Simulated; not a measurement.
# LaCoO3 (R-3c): how the settings move a single-point run

Aim: see which settings change the result for LaCoO3 (R-3c), by how much, and at what cost.

Method: reference: DFT PBE, scalar-relativistic, plane waves, PAW.

4 further runs of the same task are left out: 4 that didn't finish.

## Step 1: The structure to begin with

The structure is trigonal, space group R-3c (No. 167). Conventional cell: a = 5.492 Å, b = 5.492 Å, c = 13.137 Å, α = 90.00°, β = 90.00°, γ = 120.00°. La (site symmetry 32) is surrounded by 9 O at 2.43 to 2.72 Å. Co (site symmetry -3) has 6 O at 1.95 Å as nearest neighbours. O (site symmetry 2) has 2 Co at 1.95 Å and 3 La at 2.43 to 2.72 Å as nearest neighbours.

As a file:

```
La Co O
1.0
     2.74607    1.58544    4.37887
    -2.74607    1.58544    4.37887
     0.00000   -3.17088    4.37887
La Co O
2 2 6
Direct
  0.75000 0.75000 0.75000
  0.25000 0.25000 0.25000
  0.00000 0.00000 0.00000
  0.50000 0.50000 0.50000
  0.69186 0.80814 0.25000
  0.80814 0.25000 0.69186
  0.25000 0.69186 0.80814
  0.30814 0.19186 0.75000
  0.19186 0.75000 0.30814
  0.75000 0.30814 0.19186
```

## Step 2: Reference

Input file input.yaml:

```yaml
crystal:
  lattice:
    - [2.7460656606, 1.5854417484, 4.378868775]
    - [-2.7460656606, 1.5854417484, 4.378868775]
    - [0.0, -3.1708834968, 4.378868775]
  atoms:
    - { symbol: La, position: [0.75, 0.75, 0.75] }
    - { symbol: La, position: [0.25, 0.25, 0.25] }
    - { symbol: Co, position: [0.0, 0.0, 0.0], spin: 1.36 }
    - { symbol: Co, position: [0.5, 0.5, 0.5], spin: 1.36 }
    - { symbol: O, position: [0.6918607475, 0.8081392525, 0.25] }
    - { symbol: O, position: [0.8081392525, 0.25, 0.6918607475] }
    - { symbol: O, position: [0.25, 0.6918607475, 0.8081392525] }
    - { symbol: O, position: [0.3081392525, 0.1918607475, 0.75] }
    - { symbol: O, position: [0.1918607475, 0.75, 0.3081392525] }
    - { symbol: O, position: [0.75, 0.3081392525, 0.1918607475] }
basis:
  ecutwfc: 420
  ecutrho_ratio: 4
kpoints:
  mp_grid: { grid: [6, 6, 6] }
  band_path:
    path:
      - [[0.0, 0.0, 0.0], [0.5, 0.5, 0.5], [0.74593856, 0.25406144, 0.5]]
      - [[0.5, -0.25406144, 0.25406144], [0.5, 0.0, 0.0], [0.0, 0.0, 0.0], [0.37703072, -0.37703072, 0.0]]
      - [[0.62296928, 0.0, 0.37703072], [0.5, 0.0, 0.5], [0.0, 0.0, 0.0]]
    npoints: 10
hamiltonian:
  xc: pbe
scf:
  occupations: { method: gaussian, width: 0.05 }
  lower_state_search: "off"
  n_extra_bands: 37
output:
  forces: true
  stress: true
  eigenvalues: true
  populations: true
  hubbard: { sites: [{ species: La, l: f }] }
  dos: { projected: true, de: 0.02, nscf_kmesh: { grid: [9, 9, 9] } }
  bader: false
  write_density: true
  write_potential: true
  elf: true
  volumetric_format: npy
magnetization:
  spin_polarized: true
checkpoint:
  read: start.run
  write: ck
  compress: false
  write_wavefunctions: false
  write_every: 100000
```

Launch:

```console
$ dft run input.yaml --threads 4 --pin off --max-ram 8192MiB --backend cpu --events-out ev --progress --plain --runs-dir out
```

Excerpt of the output:

```text
[...]
Basis set: ecut = 420 eV, 2217 PW (Γ), exchange–correlation on 80×80×80 points (8 copies of the dense FFT grid, shifted against one another)
[...]
Magnetic group: BNS 167.103 (UNI 1333), of the structure as read, at distance tolerance 4.9e-5 Å
k-points: 32 of 216
[...]
SCF iter   1: F=—  HF=-26164.412139 eV  |F-HF|=—  |Δ(HF+E_count)|=         —  Δρ=8.63e-7 (↑7.11e-7 ↓8.63e-7)  dr2=2.34e-9  dr2_m=3.88e-11  M=2.909 μB ∫|m|=3.073 μB  β_m=0.30  ethr=7.02e-8  ⟨swp⟩=3.7  Hψ=34796  notcnv=0
[...]
preconditioner: auto → Kerker (q_TF=auto, 2.631 Å⁻¹)  [metal: Δε(μ)=0.005 eV  Ē_g=13.944 eV  σ=0.050 eV  W_gap=0.06  n_scr=26 (ndim 8)  ℏωp=29.5 eV  f_vac=0.000  D(μ)=6.60/eV (n_scr^D=58)]
[...]
SCF iter   2: F=-26164.412139 eV  HF=-26164.412139 eV  |F-HF|=2.67e-9  |Δ(HF+E_count)|=   1.71e-7  Δρ=1.14e-6 (↑7.03e-7 ↓1.14e-6)  dr2=2.85e-9  dr2_m=7.99e-11  M=2.909 μB ∫|m|=3.073 μB  ethr=2.54e-12  ⟨swp⟩=10.7  Hψ=29290  notcnv=0
[...]
SCF converged after 2 iterations
Magnetization: 2.9094 μB (47.4547 up, 44.5453 down)
[...]
Free energy (F): -26164.412139 eV
[...]
E sigma→0 (E₀):  -26164.408014 eV
[...]
Fermi energy:    13.375453 eV
[...]
  P = ⅓ Tr σ = 0.0110 GPa (0.110 kbar)
[...]
```

Wall time 17 s (4 threads of Intel Xeon 6975P-C (Granite Rapids), shared host); peak memory 1.2 GiB.

## Step 3: Changed: preconditioner kerker, lower_state_search left out

Input file input.yaml:

```yaml
crystal:
  lattice:
    - [2.746065660635, 1.58544174838, 4.378868775]
    - [-2.746065660635, 1.58544174838, 4.378868775]
    - [0.0, -3.17088349676, 4.378868775]
  atoms:
    - { symbol: La, position: [0.75, 0.75, 0.75] }
    - { symbol: La, position: [0.25, 0.25, 0.25] }
    - { symbol: Co, position: [0.0, 0.0, 0.0], spin: 4.0 }
    - { symbol: Co, position: [0.5, 0.5, 0.5], spin: 4.0 }
    - { symbol: O, position: [0.6918607475, 0.8081392525, 0.25] }
    - { symbol: O, position: [0.8081392525, 0.25, 0.6918607475] }
    - { symbol: O, position: [0.25, 0.6918607475, 0.8081392525] }
    - { symbol: O, position: [0.3081392525, 0.1918607475, 0.75] }
    - { symbol: O, position: [0.1918607475, 0.75, 0.3081392525] }
    - { symbol: O, position: [0.75, 0.3081392525, 0.1918607475] }
basis:
  ecutwfc: 420
  ecutrho_ratio: 4
kpoints:
  mp_grid: { grid: [6, 6, 6] }
hamiltonian:
  xc: pbe
scf:
  occupations: { method: gaussian, width: 0.05 }
  mixing: { preconditioner: kerker }
output:
  forces: true
  stress: true
magnetization:
  spin_polarized: true
```

Launch:

```console
$ dft run input.yaml --threads 4 --pin off --max-ram 8192MiB --backend cpu --events-out ev --progress --plain --runs-dir out
```

Output, cut to the lines that bear on the results:

```text
Warning: where an SCF of this run starts from atoms to list the orders of its open shells, Co (sites 2, 3, from 0) starts with 3.00 μB on its 3d shell, in the place of the 4.00 μB that the deck gives it: its open shells can hold no more by Hund's first rule. To start from spheres of the [...]
Warning: RAYON_NUM_THREADS=4 ignored (pool sized by the plan → 4); use --threads N
[...]
Pseudopotentials: kind: paw
Pseudopotential: La, paw, valence charge 11, recommended cutoff 420 eV (normal), La.paw
Pseudopotential: Co, paw, valence charge 17, recommended cutoff 420 eV (normal), Co.paw
Pseudopotential: O, paw, valence charge 6, recommended cutoff 420 eV (normal), O.paw
Functional definition: PBE
[...]
Crystal: 10 atoms, lattice volume = 114.386 Å³
Basis set: ecut = 420 eV, 2217 PW (Γ), exchange–correlation on 80×80×80 points (8 copies of the dense FFT grid, shifted against one another)
Bands: 60, of which v1, the nominal top of the filled ones, is band 46 counted from 1 (45 counted from 0)
Symmetry: 12 space group operations
Space group: R-3c (ITA 167), of the structure as read, at distance tolerance 4.9e-5 Å
Magnetic group: BNS 167.103 (UNI 1333), of the structure as read, at distance tolerance 4.9e-5 Å
k-points: 32 of 216
[...]
Starting moments: Σ|m| = 8 μB on 2 of 10 sites
[...]
spin=Collinear: Kerker preconditioning applied to the charge; magnetization (m = ρ↑ − ρ↓) channel mixes plain (no charge-response kernel on spin).
SCF iter   1: F=—  HF=-26163.269351 eV  |F-HF|=—  |Δ(HF+E_count)|=         —  Δρ=8.40e-2 (↑5.71e-2 ↓8.40e-2)  dr2=5.13e0  dr2_m=3.81e0  M=3.759 μB ∫|m|=3.859 μB  β_m=0.30  ethr=3.10e-3  ⟨swp⟩=3.2  Hψ=13529  notcnv=0
[...]
Starting moments: Σ|m| = 8 μB on 2 of 10 sites; this step starts from the density that it was given
[...]
spin=Collinear: Kerker preconditioning applied to the charge; magnetization (m = ρ↑ − ρ↓) channel mixes plain (no charge-response kernel on spin).
[...]
SCF iter   3: F=—  HF=-26164.403996 eV  |F-HF|=—  |Δ(HF+E_count)|=   9.72e-3  Δρ=2.25e-3 (↑1.51e-3 ↓2.25e-3)  dr2=9.88e-3  dr2_m=6.86e-4  M=0.072 μB ∫|m|=0.120 μB  ethr=1.09e-6  ⟨swp⟩=1.8  Hψ=12977  notcnv=0
an SCF towards the filling of the open d shells in which the orbitals that avoid the neighbouring atoms hold both spins ahead of the others, with the run's symmetry operations kept, reached no lower state that the run goes on to. This is no proof of a minimum
SCF converged after 12 iterations
Magnetization: 2.9094 μB (47.4547 up, 44.5453 down)
Absolute magnetization: 3.0830 μB (∫|ρ↑−ρ↓|, with the PAW one-centre terms)
Spin contamination: 0.0645 ħ² per cell (⟨S²⟩ above its minimum at these occupations)
[...]
Free energy (F): -26164.412139 eV
[...]
E sigma→0 (E₀):  -26164.408014 eV
Entropy (-TS):   -0.008251 eV (-0.825 meV/atom)
Fermi energy:    13.375395 eV
[...]
--- Forces (eV/Å), atoms counted from 1 ---
  atom   1  La    -0.00000000     0.00000000    -0.00000000
  atom   2  La     0.00000000    -0.00000000     0.00000000
  atom   3  Co     0.00000000    -0.00000000    -0.00000000
  atom   4  Co     0.00000000     0.00000000     0.00000000
  atom   5  O     -0.00016398    -0.00000000     0.00000000
  atom   6  O      0.00008199     0.00014201    -0.00000000
  atom   7  O      0.00008199    -0.00014201     0.00000000
  atom   8  O      0.00016398     0.00000000    -0.00000000
[...]
--- Stress (GPa, compression-positive) ---
        0.011168       0.000000       0.000000
        0.000000       0.011168      -0.000000
        0.000000      -0.000000       0.012309
  P = ⅓ Tr σ = 0.0115 GPa (0.115 kbar)
```

Run time: 14 s. Hardware: 4 threads of Intel Xeon 6975P-C (Granite Rapids), shared host; peak memory 1.5 GiB.

The changed input (mixing and search for lower states) leaves the energy the same to the digits printed.

## Step 4: Changed: dr2_threshold 1.0e-05, lower_state_search light

Input file input.yaml:

```yaml
crystal:
  lattice:
    - [2.746065660635, 1.58544174838, 4.378868775]
    - [-2.746065660635, 1.58544174838, 4.378868775]
    - [0.0, -3.17088349676, 4.378868775]
  atoms:
    - { symbol: La, position: [0.75, 0.75, 0.75] }
    - { symbol: La, position: [0.25, 0.25, 0.25] }
    - { symbol: Co, position: [0.0, 0.0, 0.0], spin: 4.0 }
    - { symbol: Co, position: [0.5, 0.5, 0.5], spin: 4.0 }
    - { symbol: O, position: [0.6918607475, 0.8081392525, 0.25] }
    - { symbol: O, position: [0.8081392525, 0.25, 0.6918607475] }
    - { symbol: O, position: [0.25, 0.6918607475, 0.8081392525] }
    - { symbol: O, position: [0.3081392525, 0.1918607475, 0.75] }
    - { symbol: O, position: [0.1918607475, 0.75, 0.3081392525] }
    - { symbol: O, position: [0.75, 0.3081392525, 0.1918607475] }
basis:
  ecutwfc: 420
  ecutrho_ratio: 4
kpoints:
  mp_grid: { grid: [6, 6, 6] }
hamiltonian:
  xc: pbe
scf:
  occupations: { method: gaussian, width: 0.05 }
  convergence: { dr2_threshold: 1.0e-05 }
  lower_state_search: light
output:
  forces: true
  stress: true
magnetization:
  spin_polarized: true
```

Launch:

```console
$ dft run input.yaml --threads 4 --pin off --max-ram 8192MiB --backend cpu --events-out ev --progress --plain --runs-dir out
```

Output, cut to the lines that bear on the results:

```text
Warning: where an SCF of this run starts from atoms to list the orders of its open shells, Co (sites 2, 3, from 0) starts with 3.00 μB on its 3d shell, in the place of the 4.00 μB that the deck gives it: its open shells can hold no more by Hund's first rule. To start from spheres of the [...]
Warning: scf.convergence.dr2_threshold = 1e-5 eV is looser than this run's default, which is 1e-7 eV or tighter. The error in the forces grows as the threshold's square root, so leave the key out unless less accurate forces are enough
Warning: output.stress: scf.convergence.dr2_threshold = 1e-5 eV is looser than the 1e-9 eV advised for a printed stress (1e-10 eV for each atom of the cell: 10). What an SCF threshold leaves in a stress goes as its square root, and in the free energy as the threshold itself, and one [...]
Warning: RAYON_NUM_THREADS=4 ignored (pool sized by the plan → 4); use --threads N
[...]
Pseudopotentials: kind: paw
Pseudopotential: La, paw, valence charge 11, recommended cutoff 420 eV (normal), La.paw
Pseudopotential: Co, paw, valence charge 17, recommended cutoff 420 eV (normal), Co.paw
Pseudopotential: O, paw, valence charge 6, recommended cutoff 420 eV (normal), O.paw
Functional definition: PBE
[...]
Crystal: 10 atoms, lattice volume = 114.386 Å³
[...]
an SCF towards the filling of the open d shells in which the orbitals that avoid the neighbouring atoms hold both spins ahead of the others, with the run's symmetry operations kept, reached no lower state that the run goes on to. This is no proof of a minimum
SCF converged after 10 iterations
Magnetization: 2.9094 μB (47.4547 up, 44.5453 down)
Absolute magnetization: 3.0830 μB (∫|ρ↑−ρ↓|, with the PAW one-centre terms)
Spin contamination: 0.0645 ħ² per cell (⟨S²⟩ above its minimum at these occupations)
[...]
Free energy (F): -26164.412139 eV
[...]
E sigma→0 (E₀):  -26164.408013 eV
Entropy (-TS):   -0.008253 eV (-0.825 meV/atom)
Fermi energy:    13.375445 eV
[...]
--- Forces (eV/Å), atoms counted from 1 ---
  atom   1  La    -0.00000000     0.00000000    -0.00000000
  atom   2  La     0.00000000    -0.00000000     0.00000000
  atom   3  Co    -0.00000000     0.00000000     0.00000000
  atom   4  Co    -0.00000000     0.00000000    -0.00000000
  atom   5  O     -0.00006719    -0.00000000     0.00000000
  atom   6  O      0.00003359     0.00005818    -0.00000000
  atom   7  O      0.00003359    -0.00005818     0.00000000
  atom   8  O      0.00006719     0.00000000    -0.00000000
[...]
--- Stress (GPa, compression-positive) ---
        0.008606       0.000000       0.000000
        0.000000       0.008606      -0.000000
        0.000000      -0.000000       0.010457
  P = ⅓ Tr σ = 0.0092 GPa (0.092 kbar)
```

Wall time 14 s (4 threads of Intel Xeon 6975P-C (Granite Rapids), shared host); peak memory 1.5 GiB.

Changing the convergence setting and search for lower states hardly moves the energy: 0.0 meV/atom.

(Part 1 of 2 ends here.)
